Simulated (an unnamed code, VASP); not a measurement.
**NbAs2: VASP beside the unnamed code**

The input INCAR:

```
SYSTEM = NbAs2
PREC = Accurate
ENCUT = 520
EDIFF = 1E-7
ISMEAR = -1
SIGMA = 0.05
LREAL = .False.
LASPH = .True.
NELM = 100
ALGO = Fast
ISIF = 2
LWAVE = .False.
LCHARG = .False.
GGA = PE
NBANDS = 32
```

KPOINTS

```
Automatic mesh
0
Gamma
  9 9 4
  0 0 0
```

Contents of POSCAR:

```
NbAs2
1.0
    4.6840000000     -1.6980000000      0.0000000000
    4.6840000000      1.6980000000      0.0000000000
   -3.8309300000      0.0000000000      6.7932600000
Nb As
2 4
Direct
    0.1574000000      0.1574000000      0.1965000000
    0.8426000000      0.8426000000      0.8035000000
    0.4059000000      0.4059000000      0.1084000000
    0.5941000000      0.5941000000      0.8916000000
    0.8600000000      0.8600000000      0.4720000000
    0.1400000000      0.1400000000      0.5280000000
```

Input for the unnamed code:

```yaml
crystal:
  lattice:
    - [4.684, -1.698, 0.0]
    - [4.684, 1.698, 0.0]
    - [-3.83093, 0.0, 6.79326]
  atoms:
    - { symbol: Nb, position: [0.1574, 0.1574, 0.1965] }
    - { symbol: Nb, position: [0.8426, 0.8426, 0.8035] }
    - { symbol: As, position: [0.4059, 0.4059, 0.1084] }
    - { symbol: As, position: [0.5941, 0.5941, 0.8916] }
    - { symbol: As, position: [0.86, 0.86, 0.472] }
    - { symbol: As, position: [0.14, 0.14, 0.528] }
kpoints:
  mp_grid: { grid: [9, 9, 4] }
  band_path:
    path:
      - [0.0, 0.0, 0.0]
      - [-0.293301507, 0.293301507, 0.0]
      - [-0.706698493, -0.293301507, 0.0]
      - [-0.5, -0.5, 0.0]
      - [0.0, 0.0, 0.0]
      - [-0.5, -0.5, 0.5]
      - [-0.7322476299, -0.2677523701, 0.5]
      - [-0.2677523701, 0.2677523701, 0.5]
      - [0.0, 0.0, 0.5]
    npoints: 8
scf:
  occupations: { method: fermi_dirac, width: 0.05 }
hamiltonian:
  xc: pbe
  pseudopotentials: { kind: all_electron, lapw: { basis_error: 0.001 } }
output:
  forces: true
  stress: true
  eigenvalues: true
  populations: true
  dos: { projected: true, de: 0.2, e_range: [-14, 8] }
```

Alike in both runs: task single point; functional PBE; k mesh 9 × 9 × 4; occupations fermi-dirac, width 0.05 eV; no spin polarisation.

|  | VASP | unnamed code |
| --- | --- | --- |
| version | VASP 6.6.1 | unnamed code |
| potentials or method | VASP PAW PBE potentials, release 64 (Nb_sv, As) | all-electron LAPW, scalar-relativistic |
| plane-wave cutoff (eV) | 520 | see its input |

```tsv
	VASP	unnamed code	unnamed code less VASP
pressure (GPa)	2.8	2.7	-0.09
largest component of the traceless stress (GPa)	0.71	0.67	-0.046
rms of the force components (eV/Å)	0.064	0.055	-0.0092
```

Atom by atom the forces differ by 0.011 eV/Å (rms over components). The unnamed code ran all-electron here, so the differences hold the error of VASP's frozen core and of both bases.
